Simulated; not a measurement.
## Calculated with an electronic-structure code: TiPbO3, settings compared

Launch command:

```bash
dft run input.yaml --threads 1 --pin off --max-ram 2560MiB --backend cpu --events-out ev --progress --plain --runs-dir out
```

Input:

```yaml
crystal:
  lattice:
    - [3.96365905, 0.0, 4.20365315]
    - [0.0, 3.96365905, 0.0]
    - [3.96365905, 0.0, -4.20365315]
  atoms:
    - { symbol: Pb, position: [0.0, 0.0, 0.0] }
    - { symbol: Pb, position: [0.5, 0.0, 0.5] }
    - { symbol: Ti, position: [0.0184, 0.5, 0.4816] }
    - { symbol: Ti, position: [0.5184, 0.5, 0.9816] }
    - { symbol: O, position: [0.305, 0.5, 0.195] }
    - { symbol: O, position: [0.805, 0.5, 0.695] }
    - { symbol: O, position: [0.0545, 0.0, 0.4455] }
    - { symbol: O, position: [0.5545, 0.0, 0.9455] }
    - { symbol: O, position: [0.3045, 0.5, 0.6955] }
    - { symbol: O, position: [0.8045, 0.5, 0.1955] }
  symmetry: { tolerance: 0.0003 }
kpoints:
  mp_grid: { grid: [3, 5, 3], shift: [0, 0, 0] }
magnetization:
  spin_polarized: false
scf:
  occupations: { method: fermi_dirac, width: 0.0185 }
hamiltonian:
  pseudopotentials: { kind: paw }
  xc: pbe
basis:
  ecutwfc: 420
output:
  forces: true
  stress: true
  eigenvalues: true
```

Origin of the cell: a database entry, scaled a little.

Output of this run (shortened):

```
Pseudopotentials: kind: paw
Pseudopotential: Pb, paw, valence charge 14, recommended cutoff 420 eV (normal), Pb.paw
Pseudopotential: Ti, paw, valence charge 12, recommended cutoff 420 eV (normal), Ti.paw
Pseudopotential: O, paw, valence charge 6, recommended cutoff 420 eV (normal), O.paw
Functional definition: PBE
  exchange = pbe_x(kappa = kappa, mu = beta*pi^2/3)
  correlation = pbe_c(beta = beta)
Crystal: 10 atoms, lattice volume = 132.084 Å³
Basis set: ecut = 420 eV, 2603 PW (Γ), exchange–correlation on 80×54×80 points (8 copies of the dense FFT grid, shifted against one another)
Bands: 54, of which v1, the nominal top of the filled ones, is band 44 counted from 1 (43 counted from 0)
Symmetry: 8 space group operations
Space group: P4mm (ITA 99), of the structure as read, at distance tolerance 1.5e-3 Å
[… 7 lines left out …]
Initial density: superposition of atomic densities (neutral atoms: chi_scale 0, normalization atom), corrected by the library's trained network
Functional: x = pbe(κ = 0.804, μ = 0.219515), c = pbe(β = 0.066725)
SCF iter   1: F=—  HF=-32224.931927 eV  Δρ=1.52e-3  dr2=1.79e-3  defer=2
SCF iter   2: F=—  HF=-32224.932736 eV  Δρ=6.70e-4  dr2=2.15e-4  defer=25
SCF iter   3: F=—  HF=-32224.933187 eV  Δρ=2.36e-4  dr2=4.02e-5  defer=18
SCF iter   4: F=—  HF=-32224.933000 eV  Δρ=3.47e-5  dr2=1.72e-6  defer=18
SCF iter   5: F=—  HF=-32224.933000 eV  Δρ=9.04e-6  dr2=1.02e-7  defer=18
SCF iter   6: F=-32224.933000 eV  HF=-32224.933000 eV  Δρ=3.03e-6  dr2=1.09e-8
SCF 1 converged in 6 iterations: F = -32224.933000 eV  dr2 = 1.09e-8
SCF converged after 6 iterations
Free energy (F): -32224.933000 eV
Harris-Foulkes:  -32224.933000 eV  (|F-HF|=4.26e-9)
Internal energy: -32224.933000 eV  (E = F + TS)
E sigma→0 (E₀):  -32224.933000 eV
Fermi energy:    10.390767 eV
--- Per-component energies (eV) ---
  E_band       = -406.555087
  E_kinetic    = 2162.851304
  E_local      = -5511.782035  (includes V_loc(G=0)·N_el)
  E_nonlocal   = 994.052654
  E_hartree    = 2115.024300
  E_xc         = -1082.933855
  E_vxc        = -1077.954756  (∫ρ·V_xc dr)
  E_paw        = -23841.386800  (= ΣΔE_a)
  E_vpaw       = -1203.785661  (= ΣTr[D̂ρ^β])
  E_aug_tail   = 0.014902  (compensation charges beyond the density's cutoff)
  E_ewald      = -7060.773470
  E_smearing   = -0.000000  (= −TS)
  Σ components = -32224.933000   (vs F -32224.933000, Δ=0.00e0)
--- Forces (eV/Å), atoms counted from 1 ---
  atom   1  Pb    -0.000000     0.000000    -0.196598
  atom   2  Pb    -0.000000     0.000000    -0.196598
  atom   3  Ti    -0.000000     0.000000    -0.333704
  atom   4  Ti    -0.000000     0.000000    -0.333704
  atom   5  O     -0.000000    -0.000000     0.305327
  atom   6  O     -0.000000    -0.000000     0.305327
  atom   7  O      0.000000     0.000000     0.111142
  atom   8  O      0.000000     0.000000     0.111142
  atom   9  O      0.000000    -0.000000     0.113821
  atom  10  O      0.000000    -0.000000     0.113821
  max |Σ_I F_I| component: 2.70e-5 eV/Å
--- Stress (GPa, compression-positive) ---
       -3.116063       0.000000       0.000000
        0.000000      -3.036271       0.000000
       -0.000000       0.000000      -1.782050
  P = ⅓ Tr σ = -2.6448 GPa (-26.448 kbar)
```

The same input was run again with these changes:

1. `magnetization` { spin_polarized: false } → { spin_polarized: true } (starts: ferro); `scf.convergence.dr2_threshold` default → 1.0e-06; typed moments: Pb1 1, Pb2 1, Ti3 1, Ti4 1, O5 1, O6 3, O7 3, O8 3, O9 1, O10 3
2. `scf.mixing.preconditioner` default → local_kerker; `basis.ecutrho_ratio` default → 4
3. `hamiltonian.hubbard` default → { sites: [{ species: Ti, l: d, u_eff: 5.0 }], double_counting: fll }
4. `scf.algorithm` default → density_mixing; `scf.occupations.method` fermi_dirac → gaussian; `scf.occupations.width` 0.0185 → 0.025

```
 run        end  SCF iterations  P (GPa)  max force component (eV/Å)  moment (μB)  ΔE(σ→0) (meV/atom)
base  converged               6    -2.64                       0.334            –                   0
   1  converged              10    -2.64                       0.334         0.00                0.00
   2  converged               7    -2.64                       0.334            –                0.00
   3  converged              11    -0.91                       0.242            –                   –
   4  converged               6    -2.64                       0.334            –                0.00
```

Energies are compared only where functional, datasets, charge and starting cell are the same.

Caveats of the base run: no spin-orbit coupling, though heavy elements are present.

Run 1: a starting moment was lost; the SCF threshold is loose for forces; typed moments were cut to what the open shells hold.

Time of the base run: 8.1 s on 1 thread of Arm Neoverse V1 (shared host), peak memory 0.35 GiB, from the program's own first density.
